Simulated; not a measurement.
**Two inputs for HfBe13**

Cell: a Materials Project structure (computed, not necessarily an observed phase), atoms as given.

```cif
data_HfBe13
_symmetry_space_group_name_H-M 'Fm-3c'
_symmetry_Int_Tables_number 226
_cell_length_a 9.9611
_cell_length_b 9.9611
_cell_length_c 9.9611
_cell_angle_alpha 90.000
_cell_angle_beta 90.000
_cell_angle_gamma 90.000
loop_
_atom_site_label
_atom_site_type_symbol
_atom_site_symmetry_multiplicity
_atom_site_Wyckoff_symbol
_atom_site_fract_x
_atom_site_fract_y
_atom_site_fract_z
Hf Hf 8 a 0.2500 0.7500 0.7500
Be3 Be 96 i 0.1162 0.6777 0.5000
Be5 Be 8 b 0.0000 0.5000 0.5000
```

One atom of each set is listed; the run and its k-mesh use a cell of 28 atoms with edges of 7.04, 7.04, 7.04 Å.

Reference run. Computed with an electronic-structure code: DFT, PBE, plane waves and PAW, scalar-relativistic, 420 eV cutoff, Γ-centred 6×6×6 k-points, Fermi–Dirac smearing 0.05 eV.

Q: The input is changed as follows: `scf.convergence.dr2_threshold`: not typed → 1e-08. What happens to V_zz (10²¹ V/m²) and η?

A: 

```json
{"site": "Be3", "V_zz reference": "-0.12", "η reference": "0.83", "V_zz changed": "-0.12", "η changed": "0.83"}
```

All printed values agree. Sites without a gradient aren't listed. SCF iterations: 7 and 8. New warnings: stress scf threshold loose.

On the reference run: With no gap above 0.1 eV, as in a metal, the gradients converge slowly in k; expect changes of a tenth or more on a denser mesh.

Of two timed runs behind this (inputs of 28 atoms), the shorter needed 35 s of wall time and the longer 36 s, on one thread of Arm Neoverse V1. Launch command: `dft run input.yaml --threads 1 --pin off --max-ram 2560MiB --backend cpu --events-out ev --progress --plain --runs-dir out`. The hosts were shared with other jobs. The program was a development build.
